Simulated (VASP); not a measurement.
# SiO2 (P3_221) in VASP: settings compared

One crystal, SiO2, is run at these levels: LDA, PBE; tasks: electron localisation function, relaxation of cell and atoms.

Everything below comes from runs of VASP 6.6.1. Logs are shortened: lines on timing, memory, paths and dates and some standing lists are left out, and cuts for length are marked.

### Step 1. Starting point

The structure is trigonal, space group P3_221 (No. 154). The conventional cell has a = 4.917 Å, b = 4.917 Å, c = 5.432 Å, α = 90.00°, β = 90.00°, γ = 120.00°. Si (site symmetry 2) is surrounded by 4 O at 1.61 to 1.62 Å. Around O (site symmetry 1) lie 2 Si at 1.61 to 1.62 Å.

The cell comes from a database or a generator and needn't be the stable form of this composition.

### Step 2. Electron localisation function, LDA

The input, INCAR:

```
SYSTEM = SiO2
PREC = Accurate
ENCUT = 520
EDIFF = 1E-6
ISMEAR = 0
SIGMA = 0.02
LREAL = .False.
LASPH = .True.
NELM = 60
ALGO = Fast
ISIF = 2
LWAVE = .False.
LCHARG = .True.
GGA = CA
LELF = .True.
```

The input, KPOINTS:

```
Automatic mesh
0
Gamma
  5 5 4
  0 0 0
```

The input, POSCAR:

```
SiO2
1.0
    4.9165578074      0.0000000000      0.0000000000
   -2.4582789037      4.2578639604      0.0000000000
    0.0000000000      0.0000000000      5.4316252501
Si O
3 6
Direct
    0.4687982300      0.0000000000      0.6666666667
    0.5312017700      0.5312017700      0.0000000000
    0.0000000000      0.4687982300      0.3333333333
    0.7314397900      0.1445383600      0.4521804000
    0.8554616400      0.5869014300      0.1188470667
    0.4130985700      0.2685602100      0.7855137333
    0.2685602100      0.4130985700      0.2144862667
    0.5869014300      0.8554616400      0.8811529333
    0.1445383600      0.7314397900      0.5478196000
```

Potentials or basis: VASP PAW LDA potentials, release 64 (Si, O).

Started as:

```sh
$ cat potpaw_LDA.64/Si/POTCAR potpaw_LDA.64/O/POTCAR > POTCAR
$ mpirun -np 1 vasp_std > vasp.out
```

OUTCAR:

```text
SYSTEM = SiO2
   PREC = Accurate
   ENCUT = 520
   EDIFF = 1E-6
   ISMEAR = 0
   LREAL = .False.
   LASPH = .True.
   NELM = 60
   ISIF = 2
   GGA = CA

 ion  position               nearest neighbor table
   1  0.469  0.000  0.667-   6 1.61   9 1.61   8 1.62   4 1.62   2 3.06   2 3.06   3 3.06   3 3.06

   2  0.531  0.531  0.000-   5 1.61   8 1.61   7 1.62   6 1.62   3 3.06   3 3.06   1 3.06   1 3.06

   3  0.000  0.469  0.333-   7 1.61   4 1.61   5 1.62   9 1.62   2 3.06   2 3.06   1 3.06   1 3.06

   4  0.731  0.145  0.452-   3 1.61   1 1.62
   5  0.855  0.587  0.119-   2 1.61   3 1.62
   6  0.413  0.269  0.786-   1 1.61   2 1.62
   7  0.269  0.413  0.214-   3 1.61   2 1.62
   8  0.587  0.855  0.881-   2 1.61   1 1.62
   9  0.145  0.731  0.548-   1 1.61   3 1.62

  LATTYP: Found a hexagonal cell.
 ALAT       =     4.9165578074
 C/A-ratio  =     1.1047617994

  Lattice vectors:

 A1 = (   4.9165578074,   0.0000000000,   0.0000000000)
 A2 = (  -2.4582789037,   4.2578639604,   0.0000000000)
 A3 = (   0.0000000000,   0.0000000000,   5.4316252501)

Analysis of symmetry for initial positions (statically):
=====================================================================
 Subroutine PRICEL returns:
 Original cell was already a primitive cell.

 Routine SETGRP: Setting up the symmetry group for a
 hexagonal supercell.

 Subroutine GETGRP returns: Found  6 space group operations
 (whereof  2 operations were pure point group operations)
 out of a pool of 24 trial point group operations.

The static configuration has the point symmetry C_2 .
 The point group associated with its full space group is D_3 .

Analysis of symmetry for dynamics (positions and initial velocities):
=====================================================================
 Subroutine PRICEL returns:
 Original cell was already a primitive cell.

 Routine SETGRP: Setting up the symmetry group for a
 hexagonal supercell.

 Subroutine GETGRP returns: Found  6 space group operations
 (whereof  2 operations were pure point group operations)
 out of a pool of 24 trial point group operations.

The dynamic configuration has the point symmetry C_2 .
 The point group associated with its full space group is D_3 .

 Subroutine INISYM returns: Found  6 space group operations
 (whereof  2 operations are pure point group operations),
 and found     1 'primitive' translations

----------------------------------------------------------------------------------------

                                     Primitive cell

  volume of cell :     113.7058

  direct lattice vectors                    reciprocal lattice vectors
     4.916557807  0.000000000  0.000000000     0.203394334  0.117429773  0.000000000
    -2.458278904  4.257863960  0.000000000     0.000000000  0.234859547  0.000000000
     0.000000000  0.000000000  5.431625250     0.000000000  0.000000000  0.184106958

  length of vectors
     4.916557807  4.916557807  5.431625250     0.234859547  0.234859547  0.184106958

  position of ions in fractional coordinates (direct lattice)
     0.468798230  0.000000000  0.666666667
     0.531201770  0.531201770  0.000000000
     1.000000000  0.468798230  0.333333333
     0.731439790  0.144538360  0.452180400
     0.855461640  0.586901430  0.118847067
     0.413098570  0.268560210  0.785513733
     0.268560210  0.413098570  0.214486267
     0.586901430  0.855461640  0.881152933
     0.144538360  0.731439790  0.547819600

  ion indices of the primitive-cell ions
   primitive index   ion index
                 1           1
                 2           2
                 3           3
                 4           4
                 5           5
                 6           6
                 7           7
                 8           8
                 9           9

----------------------------------------------------------------------------------------

 KPOINTS: Automatic mesh

Automatic generation of k-mesh.
 Grid dimensions read from file:
 generate k-points for:    5    5    4

 Generating k-lattice:

  Cartesian coordinates                     Fractional coordinates (reciprocal lattice)
     0.040678867  0.023485955  0.000000000     0.200000000 -0.000000000  0.000000000
     0.000000000  0.046971909  0.000000000     0.000000000  0.200000000  0.000000000
     0.000000000  0.000000000  0.046026739     0.000000000  0.000000000  0.250000000

  Length of vectors
     0.046971909  0.046971909  0.046026739

  Shift w.r.t. Gamma in fractional coordinates (k-lattice)
     0.000000000  0.000000000  0.000000000

 Subroutine IBZKPT returns following result:
 ===========================================

 Found     17 irreducible k-points:

 Following reciprocal coordinates:
            Coordinates               Weight
  0.000000  0.000000  0.000000      1.000000
  0.200000  0.000000  0.000000      6.000000
  0.400000  0.000000  0.000000      6.000000
  0.200000  0.200000  0.000000      6.000000
  0.400000  0.200000  0.000000      6.000000
  0.000000  0.000000  0.250000      2.000000
[... 9 lines left out ...]
  0.200000  0.200000  0.500000      6.000000
  0.400000  0.200000  0.500000      6.000000
   k-points           NKPTS =     17   k-points in BZ     NKDIM =     17   number of bands    NBANDS=     29
   number of dos      NEDOS =    301   number of ions     NIONS =      9
   total plane-waves  NPLWV =  64000
   dimension x,y,z NGX =    40 NGY =   40 NGZ =   40
   dimension x,y,z NGXF=    80 NGYF=   80 NGZF=   80
   ions per type =               3   6
   NGX,Y,Z   is equivalent  to a cutoff of  13.53, 13.53, 12.24 a.u.
   NGXF,Y,Z  is equivalent  to a cutoff of  27.05, 27.05, 24.49 a.u.
 SYSTEM =  SiO2
   PREC   = accura    normal or accurate (medium, high low for compatibility)
   ISTART =      0    job   : 0-new  1-cont  2-samecut
   ICHARG =      2    charge: 1-file 2-atom 10-const
   ISPIN  =      1    spin polarized calculation?
   LNONCOLLINEAR =      F non collinear calculations
   LSORBIT =      F    spin-orbit coupling
   LASPH  =      T    aspherical Exc in radial PAW
   ENCUT  =  520.0 eV  38.22 Ry    6.18 a.u.   9.14  9.14 10.10*2*pi/ulx,y,z
   NELM   =     60;   NELMIN=  2; NELMDL= -5     # of ELM steps
   EDIFF  = 0.1E-05   stopping-criterion for ELM
   LREAL  =      F    real-space projection
   EDIFFG = 0.1E-04   stopping-criterion for IOM
   NSW    =      0    number of steps for IOM
   IBRION =     -1    ionic relax: 0-MD 1-quasi-New 2-CG
   NFREE  =      0    steps in history (QN), initial steepest desc. (CG)
   ISIF   =      2    stress and relaxation
   ISYM   =      2    0-nonsym 1-usesym 2-fastsym
   POTIM  = 0.5000    time-step for ionic-motion
   TEBEG  =    0.0;   TEEND  =   0.0 temperature during run
   PSTRESS=    0.0 pullay stress
   NELECT =      48.0000    total number of electrons
   NUPDOWN=      -1.0000    fix difference up-down
   EMIN   =  10.00;   EMAX   =-10.00  energy-range for DOS
   EFERMI =   0.00;   METHOD = LEGACY
   ISMEAR =     0;   SIGMA  =   0.02  broadening in eV -4-tet -1-fermi 0-gaus
   EFERMI_NEDOS =   21; number of points for ismear=-14 and -15
   IALGO  =     68    algorithm
   IMIX   =      4    mixing-type and parameters
     AMIX     =   0.40;   BMIX     =  1.00
     AMIX_MAG =   1.60;   BMIX_MAG =  1.00
  volume/ion in A,a.u.               =      12.63        85.26
  Fermi-wavevector in a.u.,A,eV,Ry     =   1.228083  2.320740 20.520137  1.508187
  Thomas-Fermi vector in A             =   2.363022
   LORBIT       =      0    0 simple, 1 ext, 2 COOP (PROOUT), +10 PAW based schemes
   GGA     = CA    functional components
   LHFCALC =     F    Hartree Fock is set to
   AEXX    =    0.0000 exact exchange contribution
   IVDW    =     0    specifies the selected vdW correction
   LEPSILON=     F    determine dielectric tensor
   LRPA    =     F    only Hartree local field effects (RPA)
 non-spin polarized calculation
 RMM-DIIS sequential band-by-band and
 Gauss-broadening in eV      SIGMA  =   0.02
  energy-cutoff  :      520.00
  volume of cell :      113.71
 maximum number of plane-waves:      3074
 NGX is ok and might be reduce to    40
   NGX = 19   NGY = 19   NGZ = 21

 number of electron      48.0000003 magnetization

 Free energy of the ion-electron system (eV)
  ---------------------------------------------------
  ext. energy  EPLUGINS =         0.00000000
  ---------------------------------------------------
  free energy    TOTEN  =       -77.90376260 eV

  energy without entropy =      -77.90376260  energy(sigma->0) =      -77.90376260

 E-fermi :   0.9147     XC(G=0):  -9.7817

 val. band max:        0.7979357365   @ k =   0.4000   0.2000   0.0000
 cond. band min:       6.5153706271   @ k =   0.0000   0.0000   0.0000
 fundamental gap:      5.7174348907
 Fermi energy:         0.9147103758

 k-point     1 :       0.0000    0.0000    0.0000
  band No.  band energies     occupation
      1     -18.3557      2.00000
      2     -16.7925      2.00000
      3     -16.7925      2.00000
      4     -16.1121      2.00000
      5     -16.0822      2.00000
      6     -16.0822      2.00000
[... 21 lines left out ...]
     28      10.2416      0.00000
     29      10.2417      0.00000

 k-point     2 :       0.2000    0.0000    0.0000
  band No.  band energies     occupation
      1     -18.2367      2.00000
      2     -16.9260      2.00000
      3     -16.7739      2.00000
      4     -16.1521      2.00000
      5     -16.1073      2.00000
      6     -16.0875      2.00000
[... 21 lines left out ...]
     28      10.2955      0.00000
     29      10.4440      0.00000

 k-point     3 :       0.4000    0.0000    0.0000
  band No.  band energies     occupation
      1     -17.9426      2.00000
      2     -17.2658      2.00000
      3     -16.7410      2.00000
      4     -16.1850      2.00000
      5     -16.1415      2.00000
      6     -16.1101      2.00000
[... 414 lines left out ...]
      5     -16.1256      2.00000
      6     -16.1197      2.00000
[... 21 lines left out ...]
     28      10.4249      0.00000
     29      10.8193      0.00000

 k-point    17 :       0.4000    0.2000    0.5000
  band No.  band energies     occupation
      1     -17.7619      2.00000
      2     -17.2536      2.00000
      3     -16.9537      2.00000
      4     -16.2091      2.00000
      5     -16.1426      2.00000
      6     -16.1346      2.00000
[... 21 lines left out ...]
     28      10.3742      0.00000
     29      10.6187      0.00000

------------------------ aborting loop because EDIFF is reached ----------------------------------------

  FORCE on cell =-STRESS in cart. coord.  units (eV):
  Direction    XX          YY          ZZ          XY          YZ          ZX
  --------------------------------------------------------------------------------------
  -------------------------------------------------------------------------------------
  Total       -0.8652065     -0.8652065     -1.0620037      0.0000000      0.0000000      0.0000000
  in kB      -12.1912331    -12.1912331    -14.9642124      0.0000000      0.0000000      0.0000000
  external PRESSURE =     -13.1155595 kB  Pullay stress =       0.0000000 kB

 VOLUME and BASIS-vectors are now :
 -----------------------------------------------------------------------------
  energy-cutoff  :      520.00
  volume of cell :      113.71
      direct lattice vectors                 reciprocal lattice vectors
     4.916557807  0.000000000  0.000000000     0.203394334  0.117429773  0.000000000
    -2.458278904  4.257863960  0.000000000     0.000000000  0.234859547  0.000000000
     0.000000000  0.000000000  5.431625250     0.000000000  0.000000000  0.184106958

 POSITION                                       TOTAL-FORCE (eV/Angst)
 -----------------------------------------------------------------------------------
      2.30487      0.00000      3.62108         0.019291     -0.000000      0.000000
      1.30584      2.26178      0.00000        -0.009646     -0.016707      0.000000
     -1.15244      1.99608      1.81054        -0.009646      0.016707      0.000000
      3.24085      0.61542      2.45607        -0.017485      0.028991      0.002609
      2.76316      2.49895      0.64553        -0.016364     -0.029638      0.002609
      1.37083      1.14349      4.26662         0.033849      0.000647      0.002609
      0.30488      1.75892      1.16501        -0.016364      0.029638     -0.002609
      0.78257      3.64244      4.78609        -0.017485     -0.028991     -0.002609
     -1.08745      3.11437      2.97555         0.033849     -0.000647     -0.002609
 -----------------------------------------------------------------------------------
    total drift:                               -0.000002     -0.000003      0.000000

  FREE ENERGIE OF THE ION-ELECTRON SYSTEM (eV)
  ---------------------------------------------------
  free  energy   TOTEN  =       -77.9037625991 eV

  energy  without entropy=      -77.9037625991  energy(sigma->0) =      -77.90376260
```

It took 53 s on 1 thread of Intel Xeon Platinum 8375C at 2.90GHz (Ice Lake), shared host; peak memory 0.2 GiB.

What came out:

```
Free energy            : -77.9038 eV
Pressure               : -1.3 GPa
Largest force          : 0.034 eV/Å
Band gap on the k mesh : 5.72 eV, indirect (least direct gap 6.03 eV)
```

Forces on the atoms (eV/Å):
```
Si   0.019  0.000  0.000
Si  -0.010 -0.017  0.000
Si  -0.010  0.017  0.000
O   -0.017  0.029  0.003
O   -0.016 -0.030  0.003
O    0.034  0.001  0.003
O   -0.016  0.030 -0.003
O   -0.017 -0.029 -0.003
O    0.034 -0.001 -0.003
```

Levels at points of the mesh, in eV from the valence-band top:
```csv
k point,band 22,band 23,band 24,band 25,band 26,band 27
"(0.00, 0.00, 0.00)",-0.67,-0.31,-0.31,5.72,8.98,8.98
"(0.00, 0.00, 0.50)",-0.20,-0.20,-0.08,7.66,7.66,8.67
```

Caveat: an odd mesh through Γ misses points on the zone boundary, where band edges often lie. A hybrid or GW would open this gap; LDA tends to underestimate it.

[end of part 1 of 2]
